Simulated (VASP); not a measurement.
The system is MgBr2.

```xyz
3
Lattice="3.8575 0.0000 0.0000 -1.9287 3.3407 0.0000 0.0000 0.0000 6.4019" Properties=species:S:1:pos:R:3 pbc="T T T"
Mg    0.0000    0.0000    0.0000
Br    0.0000    2.2271    1.4947
Br    1.9287    1.1136    4.9072
```

The cell comes from a database or a generator and needn't be the stable form of this composition.

| Quantity | Value |
| --- | --- |
| Program | VASP 6.6.1 |
| Task | relaxation of cell and atoms |
| Functional | PBE |
| Potentials or basis | VASP PAW PBE potentials, release 64 (Mg, Br) |
| Cutoff | 600 eV |
| k mesh | 9 × 9 × 4 |
| Occupations | gaussian, width 0.02 eV |
| Spin | no spin polarisation |

At the start: pressure 0.9 GPa; volume 27.50 Å³/atom.

**Question.** How do energy, volume and symmetry change on relaxing?

**Answer.** Over 43 steps the energy falls by 7.9 meV/atom and the volume is 31.44 Å³/atom (+14.3 %); space group P-3m1 (No. 164, to 0.05 Å).

Step by step:
| step | energy change (eV) | largest force (eV/Å) | pressure (GPa) | volume (Å³) |
| --- | --- | --- | --- | --- |
| 1 | 0.0000 | 0.0412 | 0.92 | 82.50 |
| 3 | -0.0059 | 0.1091 | 0.00 | 84.50 |
| 5 | -0.0111 | 0.0855 | -0.01 | 85.53 |
| 7 | -0.0222 | 0.0104 | 0.15 | 90.13 |
| 9 | -0.0189 | 0.1426 | -0.68 | 95.04 |
| 11 | -0.0235 | 0.0076 | -0.01 | 92.44 |
| 13 | -0.0236 | 0.0153 | -0.01 | 92.91 |
| 15 | -0.0237 | 0.0033 | 0.06 | 93.11 |
| 17 | -0.0237 | 0.0087 | 0.08 | 93.23 |
| 19 | -0.0237 | 0.0005 | 0.05 | 93.15 |
| 21 | -0.0238 | 0.0037 | 0.01 | 93.74 |
| 23 | -0.0238 | 0.0026 | 0.01 | 93.82 |
| 25 | -0.0237 | 0.0030 | -0.01 | 94.16 |
| 27 | -0.0237 | 0.0044 | -0.05 | 94.36 |
| 29 | -0.0237 | 0.0064 | -0.04 | 94.20 |
| 31 | -0.0237 | 0.0042 | -0.04 | 94.17 |
| 33 | -0.0237 | 0.0047 | -0.03 | 94.16 |
| 35 | -0.0238 | 0.0044 | -0.01 | 94.18 |
| 37 | -0.0238 | 0.0066 | 0.03 | 94.21 |
| 39 | -0.0238 | 0.0064 | 0.01 | 94.19 |
| 41 | -0.0238 | 0.0063 | 0.02 | 94.20 |
| 43 | -0.0238 | 0.0046 | 0.01 | 94.31 |

Final structure:
```
Mg Br
1.0
     3.87806    0.00000    0.00000
    -1.93903    3.35850    0.00000
     0.00000    0.00000    7.24107
Mg Br
1 2
Direct
  0.00000 0.00000 0.00000
  0.33333 0.66667 0.20804
  0.66667 0.33333 0.79196
```

Caveat: this functional lacks dispersion, which binds the layers, so the pressure and a relaxed spacing across them are unreliable.

The PBE cell relaxation behind this (3 atoms in its input) took 8.9 min of wall time on one MPI rank of Intel Xeon Platinum 8488C (Sapphire Rapids). Command: `mpirun -np 1 vasp_std > vasp.out`. The host was shared with other jobs.
